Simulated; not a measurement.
## Sc4C3: do the settings matter for the field gradients?

Cell: a computed structure from the Materials Project (it need not be an observed phase), atoms as given.

Space group I-43d (No. 220); a = 7.2144 Å.

| site | Wyckoff | site symmetry | x | y | z |
| --- | --- | --- | --- | --- | --- |
| Sc | 16c | .3. | 0.2006 | 0.7994 | 0.2994 |
| C | 12b | -4.. | 0.7500 | 0.3750 | 0.5000 |

One atom of each set is listed; the run and its k-mesh use a cell of 14 atoms with edges of 6.25, 6.25, 6.25 Å.

Reference run. All values are calculated (DFT, PBE, plane waves and PAW, scalar-relativistic, 420 eV cutoff, Γ-centred 6×6×6 k-points, Fermi–Dirac smearing 0.02 eV), not measured.

Problem. The input is changed as follows: `hamiltonian.hubbard`: not typed → {sites: [{species: Sc, l: d, u_eff: 5.0}], double_counting: fll}. What happens to V_zz (10²¹ V/m²) and η?

Solution. 

```tsv
site	V_zz reference	η reference	V_zz changed	η changed
Sc	1.52	0.00	1.77	0.00
C	2.19	0.00	1.85	0.00
```

The largest change of V_zz is on C, from 2.19 to 1.85. In per cent, |V_zz| changes by +16 on Sc, -16 on C (all sites that start above 0.5). Its pressure is 9 GPa, against 0 GPa in the reference run. SCF iterations: 6 and 8.

On the reference run: With a gap of 0.3 eV on this mesh, the gradients can still move by some per cent as the k-mesh gets denser.

Timing: of two timed runs behind this (inputs of 14 atoms), the shorter needed 27 s of wall time and the longer 41 s, on one thread of Arm Neoverse V2. Launch command: `dft run input.yaml --threads 1 --pin off --max-ram 2560MiB --backend cpu --events-out ev --progress --plain --runs-dir out`. The hosts were shared, so the times are rough. The program was a development build.
